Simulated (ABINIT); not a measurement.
# NbB2 (P6/mmm) in ABINIT: convergence with tolvrs

Aim: find how far tolvrs must go before the results for NbB2 settle, at LDA. This setting moves, with any that are tied to it; all else stays.

All numbers are computed with ABINIT 10.8.3 (patched build); they aren't measurements. Logs are shortened: lines on timing, memory, paths and dates and some standing lists are left out, and cuts for length are marked. The log counts tension as positive stress, the text compression.

## Step 1: Starting point

It takes space group P6/mmm (No. 191, hexagonal). The conventional cell has a = 3.086 Å, b = 3.086 Å, c = 3.306 Å, α = 90.00°, β = 90.00°, γ = 120.00°. Nb (site symmetry 6/mmm) is surrounded by 12 B at 2.43 Å. Around B (site symmetry -6m2) lie 3 B at 1.78 Å.

## Step 2: With tolvrs 0.01

run.abi

```
# Pseudopotentials
pp_dirpath "./"
pseudos "Nb.upf, B.upf"

# Structure
acell 3*1.0
rprim
     5.8316948206     0.0000000000     0.0000000000
    -2.9158474103     5.0503958618     0.0000000000
     0.0000000000     0.0000000000     6.2474345680
ntypat 2
znucl 41 5
natom 3
typat 1 2 2
xred
     0.0000000000     0.0000000000     0.0000000000
     0.6666666667     0.3333333333     0.5000000000
     0.3333333333     0.6666666667     0.5000000000

# Plane-wave basis
ecut 41.0

# k points
kptopt 1
ngkpt 10 10 8
nshiftk 1
shiftk 0.0 0.0 0.0

# Exchange and correlation
ixc 7

# Bands and occupations
nband 14
occopt 7
tsmear 0.05 eV

# SCF cycle
nstep 100
tolvrs 0.01

# Output
iomode 3
prtwf 0
prtden 0
prteig 0
prtebands 0
```

Potentials or basis: PseudoDojo NC SR LDA v0.4.1 standard.

Launch:

```sh
$ abinit run.abi > log 2>&1
```

Run time: 50 s. Hardware: 1 thread of Arm Neoverse V1, shared host; peak memory 0.09 GiB.

Results (log left out):

```
Free energy                                           : -1859.8487 eV
Pressure                                              : -4.5 GPa
Band gap on the k mesh                                : none (metal or under the smearing width)
Valence electrons inside the program's atomic spheres : Nb 9.49; B 2.81
```

## Step 3: With tolvrs 0.001

run.abi: that of step 2 with these lines changed.

```diff
@@ -38,3 +38,3 @@
 nstep 100
-tolvrs 0.01
+tolvrs 0.001
```

Potentials or basis: PseudoDojo NC SR LDA v0.4.1 standard.

Launch:

```sh
$ abinit run.abi > log 2>&1
```

It took 53 s on 1 thread of Arm Neoverse V1, shared host; peak memory 0.09 GiB.

Results (log left out):

| Item | Value |
| --- | --- |
| Free energy | -1859.8487 eV |
| Pressure | -4.8 GPa |
| Band gap on the k mesh | none (metal or under the smearing width) |
| Valence electrons inside the program's atomic spheres | Nb 9.49; B 2.81 |

## Step 4: With tolvrs 0.0001

run.abi: that of step 3 with these lines changed.

```diff
@@ -38,3 +38,3 @@
 nstep 100
-tolvrs 0.001
+tolvrs 0.0001
```

Launch:

```sh
$ abinit run.abi > log 2>&1
```

Run time: 52 s. Hardware: 1 thread of Arm Neoverse V1, shared host; peak memory 0.09 GiB.

It converged, with:

```
Free energy                                           : -1859.8487 eV
Pressure                                              : -4.8 GPa
Band gap on the k mesh                                : none (metal or under the smearing width)
Valence electrons inside the program's atomic spheres : Nb 9.49; B 2.81
```

## Step 5: With tolvrs 1e-05

run.abi: that of step 4 with these lines changed.

```diff
@@ -38,3 +38,3 @@
 nstep 100
-tolvrs 0.0001
+tolvrs 1.0e-5
```

Launch:

```sh
$ abinit run.abi > log 2>&1
```

It took 52 s on 1 thread of Arm Neoverse V1, shared host; peak memory 0.09 GiB.

Results (log left out):

| Quantity | Value |
| --- | --- |
| Free energy | -1859.8487 eV |
| Pressure | -4.8 GPa |
| Band gap on the k mesh | none (metal or under the smearing width) |
| Valence electrons inside the program's atomic spheres | Nb 9.49; B 2.81 |

## Step 6: With tolvrs 1e-06

run.abi: that of step 5 with these lines changed.

```diff
@@ -38,3 +38,3 @@
 nstep 100
-tolvrs 1.0e-5
+tolvrs 1.0e-6
```

Potentials or basis: PseudoDojo NC SR LDA v0.4.1 standard.

Launch:

```sh
$ abinit run.abi > log 2>&1
```

Wall time 52 s (1 thread of Arm Neoverse V1, shared host); peak memory 0.09 GiB.

It converged, with:

```yaml
Free_energy: -1859.8487 eV
Pressure: -4.8 GPa
Band_gap_on_the_k_mesh: none (metal or under the smearing width)
Valence_electrons_inside_the_program's_atomic_spheres: Nb 9.49; B 2.81
```

## Step 7: With tolvrs 1e-08

run.abi: that of step 6 with these lines changed.

```diff
@@ -38,3 +38,3 @@
 nstep 100
-tolvrs 1.0e-6
+tolvrs 1.0e-8
```

Launch:

```sh
$ abinit run.abi > log 2>&1
```

Run time: 65 s. Hardware: 1 thread of Arm Neoverse V1, shared host; peak memory 0.09 GiB.

It converged, with:

```yaml
Free_energy: -1859.8487 eV
Pressure: -4.8 GPa
Band_gap_on_the_k_mesh: none (metal or under the smearing width)
Valence_electrons_inside_the_program's_atomic_spheres: Nb 9.49; B 2.81
```

## Step 8: With tolvrs 1e-10

run.abi: that of step 7 with these lines changed.

```diff
@@ -38,3 +38,3 @@
 nstep 100
-tolvrs 1.0e-8
+tolvrs 1.0e-10
```

Launch:

```sh
$ abinit run.abi > log 2>&1
```

It took 74 s on 1 thread of Arm Neoverse V1, shared host; peak memory 0.09 GiB.

The run converged. Its results:

| Quantity | Value |
| --- | --- |
| Free energy | -1859.8487 eV |
| Pressure | -4.8 GPa |
| Band gap on the k mesh | none (metal or under the smearing width) |
| Valence electrons inside the program's atomic spheres | Nb 9.49; B 2.81 |

## Step 9: With tolvrs 1e-13

run.abi: that of step 8 with these lines changed.

```diff
@@ -38,3 +38,3 @@
 nstep 100
-tolvrs 1.0e-10
+tolvrs 1.0e-13
```

Potentials or basis: PseudoDojo NC SR LDA v0.4.1 standard.

Launch:

```sh
$ abinit run.abi > log 2>&1
```

run.abo:

```text
.Version 10.8.3 of ABINIT
 Symmetries : space group P6/m m m (#191); Bravais hP (primitive hexag.)
================================================================================
 Values of the parameters that define the memory need of the present run
     intxc =       0    ionmov =       0      iscf =       7    lmnmax =       6
     lnmax =       6     mgfft =      40  mpssoang =       3    mqgrid =    3001
     natom =       3  nloc_mem =       1    nspden =       1   nspinor =       1
    nsppol =       1      nsym =      24    n1xccc =    2501    ntypat =       2
    occopt =       7   xclevel =       1
       mpw =        2340          nfft =       51840          nkpt =          70
================================================================================
================================================================================

--------------------------------------------------------------------------------
------------- Echo of variables that govern the present computation ------------
--------------------------------------------------------------------------------
 -outvars: echo values of preprocessed input variables --------
            acell      1.0000000000E+00  1.0000000000E+00  1.0000000000E+00 Bohr
              amu      9.29063800E+01  1.08110000E+01
             ecut      4.10000000E+01 Hartree
                       outvar_i_n : Printing only first  50 k-points.
              ixc           7
                       outvar_i_n : Printing only first  50 k-points.
         kptrlatt       10    0    0      0   10    0      0    0    8
          kptrlen      4.99794765E+01
            natom           3
            nband          14
            ngfft          36      36      40
             nkpt          70
            nstep         100
             nsym          24
           ntypat           2
                       prtocc : prtvol=0, do not print more k-points.
           occopt           7
           prtden           0
        prtebands           0
           prteig           0
            prtwf           0
            rprim      5.8316948206E+00  0.0000000000E+00  0.0000000000E+00
                      -2.9158474103E+00  5.0503958618E+00  0.0000000000E+00
                       0.0000000000E+00  0.0000000000E+00  6.2474345680E+00
          spgroup         191
           tolvrs      1.00000000E-13
           tsmear      1.83746611E-03 Hartree
            typat      1  2  2
                       outvars : Printing only first  50 k-points.
           xangst      0.0000000000E+00  0.0000000000E+00  0.0000000000E+00
                       1.5429999990E+00  8.9085146476E-01  1.6529999989E+00
                       3.1119501024E-17  1.7817029295E+00  1.6529999989E+00
            xcart      0.0000000000E+00  0.0000000000E+00  0.0000000000E+00
                       2.9158474103E+00  1.6834652873E+00  3.1237172840E+00
                       5.8807334110E-17  3.3669305745E+00  3.1237172840E+00
             xred      0.0000000000E+00  0.0000000000E+00  0.0000000000E+00
                       6.6666666667E-01  3.3333333333E-01  5.0000000000E-01
                       3.3333333333E-01  6.6666666667E-01  5.0000000000E-01
            znucl       41.00000    5.00000

================================================================================

[... 108 lines left out ...]
 Mean square residual over all n,k,spin=   23.549E-07; max=  89.394E-05
 reduced coordinates (array xred) for    3 atoms
       0.000000000000      0.000000000000      0.000000000000
       0.666666666667      0.333333333333      0.500000000000
       0.333333333333      0.666666666667      0.500000000000
 rms dE/dt=  3.9666E-30; max dE/dt=  8.4145E-30; dE/dt below (all hartree)
    1       0.000000000000      0.000000000000      0.000000000000
    2       0.000000000000      0.000000000000      0.000000000000
    3       0.000000000000      0.000000000000      0.000000000000

 cartesian coordinates (angstrom) at end:
    1      0.00000000000000     0.00000000000000     0.00000000000000
    2      1.54299999895450     0.89085146476343     1.65299999887520
    3      0.00000000000000     1.78170292952686     1.65299999887520

 cartesian forces (hartree/bohr) at end:
    1      0.00000000000000     0.00000000000000    -0.00000000000000
    2     -0.00000000000000    -0.00000000000000    -0.00000000000000
    3     -0.00000000000000    -0.00000000000000    -0.00000000000000
 frms,max,avg= 4.5345777E-31 9.6192920E-31   0.000E+00  0.000E+00  0.000E+00 h/b

 cartesian forces (eV/Angstrom) at end:
    1      0.00000000000000     0.00000000000000    -0.00000000000000
    2     -0.00000000000000    -0.00000000000000    -0.00000000000000
    3     -0.00000000000000    -0.00000000000000    -0.00000000000000
 frms,max,avg= 2.3317736E-29 4.9464388E-29   0.000E+00  0.000E+00  0.000E+00 e/A
 length scales=  1.000000000000  1.000000000000  1.000000000000 bohr
              =  0.529177210544  0.529177210544  0.529177210544 angstroms
 Fermi (or HOMO) energy (hartree) =   0.56259   Average Vxc (hartree)=  -0.49965
 Eigenvalues (hartree) for nkpt=  70  k points:
 kpt#   1, nband= 14, wtk=  0.00125, kpt=  0.0000  0.0000  0.0000 (reduced coord)
  -1.47916   -0.60665   -0.58901   -0.58901    0.04141    0.40466    0.40466    0.40499
   0.44849    0.61112    0.61112    0.67944    0.67944    0.72524
      occupation numbers for kpt#   1
   2.00000    2.00000    2.00000    2.00000    2.00000    2.00000    2.00000    2.00000
   2.00000    0.00000    0.00000    0.00000    0.00000    0.00000
 prteigrs : prtvol=0 or 1, do not print more k-points.

--- !EnergyTerms
iteration_state     : {dtset: 1, }
comment             : Components of total free energy in Hartree
kinetic             :  2.24491232092727E+01
hartree             :  7.82375556469039E+00
xc                  : -1.56040630899096E+01
Ewald energy        : -5.73071140624363E+01
psp_core            :  2.27220421466729E+00
local_psp           : -3.58559330992671E+01
non_local_psp       :  7.87394834506722E+00
internal            : -6.83480789179155E+01
'-kT*entropy'       : -1.00538664661058E-04
total_energy        : -6.83481794565801E+01
total_energy_eV     : -1.85984871040263E+03
band_energy         : -2.84538680831508E+00
...

 Cartesian components of stress tensor (hartree/bohr^3)
  sigma(1 1)=  1.51442480E-04  sigma(3 2)=  0.00000000E+00
  sigma(2 2)=  1.51442480E-04  sigma(3 1)=  0.00000000E+00
  sigma(3 3)=  1.90236607E-04  sigma(2 1)=  0.00000000E+00

-Cartesian components of stress tensor (GPa)         [Pressure= -4.8360E+00 GPa]
- sigma(1 1)=  4.45559159E+00  sigma(3 2)=  0.00000000E+00
- sigma(2 2)=  4.45559159E+00  sigma(3 1)=  0.00000000E+00
- sigma(3 3)=  5.59695421E+00  sigma(2 1)=  0.00000000E+00

== END DATASET(S) ==============================================================
================================================================================

 -outvars: echo values of variables after computation  --------
            acell      1.0000000000E+00  1.0000000000E+00  1.0000000000E+00 Bohr
           etotal     -6.8348179457E+01
            fcart      9.6192920254E-31  5.5537008402E-31 -0.0000000000E+00
                      -4.8096460127E-31 -2.7768504201E-31 -0.0000000000E+00
                      -4.8096460127E-31 -2.7768504201E-31 -0.0000000000E+00
            rprim      5.8316948206E+00  0.0000000000E+00  0.0000000000E+00
                      -2.9158474103E+00  5.0503958618E+00  0.0000000000E+00
                       0.0000000000E+00  0.0000000000E+00  6.2474345680E+00
           strten      1.5144248013E-04  1.5144247992E-04  1.9023660687E-04
                       0.0000000000E+00  0.0000000000E+00  0.0000000000E+00
           xangst      0.0000000000E+00  0.0000000000E+00  0.0000000000E+00
                       1.5429999990E+00  8.9085146476E-01  1.6529999989E+00
                       3.1119501024E-17  1.7817029295E+00  1.6529999989E+00
             xred      0.0000000000E+00  0.0000000000E+00  0.0000000000E+00
                       6.6666666667E-01  3.3333333333E-01  5.0000000000E-01
                       3.3333333333E-01  6.6666666667E-01  5.0000000000E-01
 Calculation completed.
```

Wall time 81 s (1 thread of Arm Neoverse V1, shared host); peak memory 0.09 GiB.

What came out:

```
Free energy                                           : -1859.8487 eV
Pressure                                              : -4.8 GPa
Band gap on the k mesh                                : none (metal or under the smearing width)
Valence electrons inside the program's atomic spheres : Nb 9.49; B 2.81
```

## Step 10: Summary

```tsv
tolvrs	energy less the tightest run, at zero smearing (meV/atom)	pressure (GPa)	SCF cycles	CPU time (s)	peak memory (GiB)
0.01	0.01	-4.45	6	50	0.09
0.001	0.00	-4.83	7	53	0.09
0.0001	0.00	-4.83	7	52	0.09
1e-05	0.00	-4.83	7	52	0.09
1e-06	0.00	-4.83	7	52	0.09
1e-08	0.00	-4.84	9	65	0.09
1e-10	0.00	-4.84	11	74	0.09
1e-13	0.00	-4.84	12	81	0.09
```

Against the tightest run, the energy stays within 1 meV/atom from 0.01 on; the pressure stays within 0.1 GPa from 0.001 on. The tightest run that finished is the yardstick and may itself not be fully converged.
